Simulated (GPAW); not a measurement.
Runs of GPAW 26.7.0 on KBr. Symmetry: Pm-3m, No. 221, cubic system. The conventional cell has a = 4.043 Å, b = 4.043 Å, c = 4.043 Å, α = 90.00°, β = 90.00°, γ = 90.00°. Br (site symmetry m-3m) has 8 K at 3.50 Å as nearest neighbours. Around K (site symmetry m-3m) lie 8 Br at 3.50 Å. Measurements of this composition are mostly on another form, of space group No. 225.

```csv
task,level,potentials or basis,spin,cell,k mesh,cutoff (eV),band path,band points,spin axis theta (degrees),spin axis phi (degrees),k mesh for the DOS,grid spacing,mesh quality,gap on the mesh (eV),pressure (GPa)
band structure,LDA,"the program's PAW data sets (release 1.2.1) made for this functional, pw","SOC, no magnetisation",cell strained at random at fixed volume,5 × 5 × 5,600,"XGY,LGZ,NGM,RG",80,0,0,-,-,not flagged,3.38,-2.6
density of states,vdW-DF-cx,"JTH PAW 2.0, PBE, pw",off,"atoms moved at random, drawn with an rms of 0.05 Å",4 × 4 × 4,600,-,-,-,-,6 × 6 × 6,-,coarse,4.04,-
relaxation of cell and atoms,PBE+D3M(BJ),"PAW data sets generated in the run's folder for this functional, pw","collinear, ferromagnetic start",relaxed,6 × 6 × 6,600,-,-,-,-,-,-,not flagged,(a),0.0
single point,BP86+D3(BJ),"PAW data sets generated in the run's folder for this functional, fd",off,as given,7 × 7 × 7,-,-,-,-,-,-,0.14 Å,not flagged,3.90,-
```

Alike in all rows: smearing fermi-dirac 0.05 eV.

Estimate the missing entries.

(a) 5.04.

Caveats: spin-orbit coupling was added after a scalar SCF, so levels and gaps hold it while energy, forces, pressure and moments don't (some runs); this program's spin-orbit splittings come out too wide for heavy elements (some runs); the program truncates these outside data sets (some runs); the PAW data sets were made with another functional, which shifts forces and pressure a little (some runs); each step starts from the last one's moments, so a moment once lost doesn't come back (some runs); the real-space grid changes only in steps as the cell moves (some runs).

A k mesh can miss the band edges, and rows without SOC leave out spin-orbit coupling on Br.

Timing: 4 timed runs behind this (inputs of 2 atoms) needed 46 to 83 s of wall time each, on one thread of Arm Neoverse V2. For example: BP86+D3(BJ) single point, 46 s; LDA band structure with spin-orbit coupling, 57 s. This isn't a like-for-like benchmark. The hosts were shared, so the times are rough.
